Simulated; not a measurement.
# A run on TiO that went wrong

Someone meant to compute TiO with r2SCAN, plane waves and PAW and wrote this input. Its settings were carried over from an input for a code that works in rydberg.

```yaml
crystal:
  lattice:
    - [3.0309987015, 0.0, 0.0]
    - [-1.5154993507, 2.6249218743, 0.0]
    - [0.0, 0.0, 3.2377]
  atoms:
    - { symbol: Ti, position: [0.6666666667, 0.3333333333, 0.0] }
    - { symbol: O, position: [0.0, 0.0, 0.5] }
basis:
  ecutwfc: 50
kpoints:
  mp_grid: { grid: [12, 12, 12] }
hamiltonian:
  xc: r2scan
scf:
  occupations: { method: gaussian, width: 0.01 }
  max_iter: 91
output:
  forces: true
  stress: true
  eigenvalues: true
```

Command:

```bash
dft run input.yaml --threads 1 --pin off --max-ram 2560MiB --backend cpu --events-out ev --progress --plain --runs-dir out
```

From the log (HF is the Harris–Foulkes energy, dr2 the density residual in eV):

```text
Basis set: ecut = 50 eV, 21 PW (Γ), exchange–correlation on 32×32×32 points (64 copies of the dense FFT grid, shifted against one another)
Bands: 13, of which v1, the nominal top of the filled ones, is band 9 counted from 1 (8 counted from 0)
Symmetry: 12 space group operations
Space group: P-6m2 (ITA 187), of the structure as read, at distance tolerance 3.0e-5 Å
k-points: 133 of 1728 (time reversal used)
PAW frozen core: Ti, regenerated for the run's functional (the file was generated under x = pbe(κ = 0.804, μ = 0.2195), c = pbe(β = 0.0667))
PAW frozen core: O, regenerated for the run's functional (the file was generated under x = pbe(κ = 0.804, μ = 0.2195), c = pbe(β = 0.0667))
Initial density: superposition of atomic densities, corrected by the library's trained network
SCF iter   1: HF=-2841.294991 eV  Δρ=1.01e0  dr2=2.08e2  dr2_τ=1.51e1
SCF iter   2: HF=-2697.013162 eV  Δρ=3.05e-1  dr2=3.59e1  dr2_τ=1.34e0
SCF iter   3: HF=-2683.717307 eV  Δρ=1.45e-1  dr2=7.42e0  dr2_τ=6.28e-2
SCF iter   4: HF=-2680.054766 eV  Δρ=9.20e-3  dr2=3.71e-2  dr2_τ=1.09e-3
   ...
SCF iter   7: HF=-2680.038447 eV  Δρ=2.57e-4  dr2=2.94e-5  dr2_τ=1.87e-7
SCF iter   8: HF=-2680.038433 eV  Δρ=9.21e-5  dr2=2.56e-6  dr2_τ=2.18e-8
SCF iter   9: F=-2680.038433 eV  HF=-2680.038433 eV  Δρ=1.47e-5  dr2=6.88e-8  dr2_τ=6.24e-10
SCF 1 converged in 9 iterations: F = -2680.038433 eV  dr2 = 6.88e-8
SCF converged after 9 iterations
Free energy (F): -2680.038433 eV
E sigma→0 (E₀):  -2680.038391 eV
Entropy (-TS):   -0.000084 eV (-0.042 meV/atom)
Fermi energy:    22.405269 eV
--- Forces (eV/Å), atoms counted from 1 ---
  atom   1  Ti     0.00000000    -0.00000000     0.00000000
  atom   2  O      0.00000000    -0.00000000     0.00000000
--- Stress (GPa, compression-positive) ---
    -1918.684867       0.000000       0.000000
        0.000000   -1918.684867       0.000000
        0.000000       0.000000   -1866.636307
  P = ⅓ Tr σ = -1901.3353 GPa (-19013.353 kbar)
```

Problem. The run finished without an error. What is wrong all the same?

Solution. The fault is a cutoff meant in rydberg typed as eV. A bare number is read in eV; 1 Ry is 13.606 eV. The cure is a cutoff in eV, here the recommended one.

The change to the input (which also takes the iteration limit of the reference run):

```diff
 basis:
-  ecutwfc: 50
+  ecutwfc: 500
 scf:
-  max_iter: 91
```

Result of the mended run: a pressure of -39.62 GPa, a gap on the mesh of 0.17 eV. The faulty run's energy lay 197 eV per atom higher.

The mended run took 8.6 s on 1 thread of Intel(R) Xeon(R) Platinum 8488C (Sapphire Rapids), on a shared host, peak memory 0.46 GiB.

This form isn't the usual stable structure of the compound.